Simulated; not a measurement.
Wanted: the native input for a run.

| Item | Value |
| --- | --- |
| Task | band structure |
| Functional | PBE |
| Potentials or basis | built-in PAW polarizable |
| Cutoff | 420 eV (not typed: the program's choice for these potentials) |
| k mesh | 10 × 10 × 5 |
| Occupations | fermi-dirac, width 0.05 eV |
| Spin | no spin polarisation |
| Path | [["G", "Y", "F", "L", "I"], ["I1", "Z", "F1"], ["Y", "X1"], ["X", "G", "N"], ["M", "G"]] |
| Points for each segment of the path | 14 |

Crystal: CuO (Tenorite).

```
CELL_PARAMETERS angstrom
2.34185 -1.71130 0.00000
2.34185 1.71130 0.00000
-0.85003 0.00000 5.05787
ATOMIC_POSITIONS crystal
Cu 0.50000 0.00000 0.50000
Cu 0.00000 0.50000 0.00000
O 0.41840 0.58160 0.75000
O 0.58160 0.41840 0.25000
```

The input as run:

input.yaml

```yaml
crystal:
  lattice:
    - [2.34185, -1.7113, 0.0]
    - [2.34185, 1.7113, 0.0]
    - [-0.8500274268, 0.0, 5.0578693947]
  atoms:
    - { symbol: Cu, position: [0.5, 0.0, 0.5] }
    - { symbol: Cu, position: [0.0, 0.5, 0.0] }
    - { symbol: O, position: [0.4184, 0.5816, 0.75] }
    - { symbol: O, position: [0.5816, 0.4184, 0.25] }
hamiltonian:
  xc: pbe
  pseudopotentials: { kind: paw, partial_waves: polarizable }
kpoints:
  mp_grid: { grid: [10, 10, 5] }
  band_path:
    path:
      - [[0.0, 0.0, 0.0], [-0.5, -0.5, 0.0], [-0.5247847702, -0.5247847702, 0.3275098836], [-0.5, -0.5, 0.5], [-0.6335075857, -0.3664924143, 0.5]]
      - [[-0.3664924143, 0.3664924143, 0.5], [0.0, 0.0, 0.5], [-0.4752152298, -0.4752152298, 0.6724901164]]
      - [[-0.5, -0.5, 0.0], [-0.612731633, -0.387268367, 0.0]]
      - [[-0.387268367, 0.387268367, 0.0], [0.0, 0.0, 0.0], [-0.5, 0.0, 0.0]]
      - [[-0.5, 0.0, 0.5], [0.0, 0.0, 0.0]]
    npoints: 14
scf:
  occupations: { method: fermi_dirac, width: 0.05 }
  n_extra_bands: 10
output:
  forces: true
  stress: true
  eigenvalues: true
  fatbands: false
  write_density: true
  write_potential: true
  elf: true
  volumetric_format: npy
```

Potentials or basis: built-in PAW polarizable.

Launch:

```sh
$ dft run input.yaml --threads 2 --pin off --max-ram 5120MiB --backend cpu --events-out ev --progress --plain --runs-dir out
```

It gave:

* Pressure: 5.7 GPa
* Largest force: 0.261 eV/Å
* Band gap on the k mesh: none (metal or under the smearing width)

Caveat: the pressure holds a Pulay correction of +0.7 GPa for the finite cutoff; the run has no spin polarisation; semilocal functionals often make such compounds metallic where correlation or magnetic order opens a gap, which also shifts bond lengths.

It took 9 s on 2 threads of Arm Neoverse V1 (shared host), peak memory 0.48 GiB.
